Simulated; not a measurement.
LaP:

```
La P
1.0
     0.00000    3.01250    3.01250
     3.01250    0.00000    3.01250
     3.01250    3.01250    0.00000
La P
1 1
Direct
  0.00000 0.00000 0.00000
  0.50000 0.50000 0.50000
```

| Quantity | Value |
| --- | --- |
| Program | unnamed code |
| Task | relaxation of cell and atoms |
| Functional | PBEsol |
| Potentials or basis | built-in PAW |
| Cutoff | 420 eV (not typed: the program's choice for these potentials) |
| k mesh | 8 × 8 × 8 |
| Occupations | fermi-dirac, width 0.05 eV |
| Spin | no spin polarisation |

At the start: volume 27.34 Å³/atom.

Question: How do energy, volume and symmetry change on relaxing?

Answer: It ends after 4 steps and the volume is 26.71 Å³/atom (-2.3 %); space group Fm-3m (No. 225, to 0.05 Å).

The path:
| step | energy change (eV) | largest force (eV/Å) | volume (Å³) |
| --- | --- | --- | --- |
| 1 | 0.0000 | 0.0000 | 54.68 |
| 2 | -0.0069 | 0.0000 | 53.47 |
| 3 | -0.0069 | 0.0000 | 53.43 |
| 4 | -0.0068 | 0.0000 | 53.43 |

Final structure:
```
La P
1.0
     0.00000    2.98934    2.98934
     2.98934    0.00000    2.98934
     2.98934    2.98934    0.00000
La P
1 1
Direct
  0.00000 0.00000 0.00000
  0.50000 0.50000 0.50000
```

Caveat: the plane-wave basis is chosen anew once the cell has moved, so the energies of steps on either side of that aren't comparable; the PAW data sets come from PBE, with cores solved anew for the run's functional, which leaves a small shift of forces and pressure.

Time and hardware: the PBEsol cell relaxation behind this (2 atoms in its input) took 4.3 s of wall time on 2 threads of Arm Neoverse V2, with a peak memory of 0.33 GiB. Command: `dft run input.yaml --threads 2 --pin off --max-ram 5632MiB --backend cpu --events-out ev --progress --plain --runs-dir out`. The host was shared with other jobs. The program was a development build.
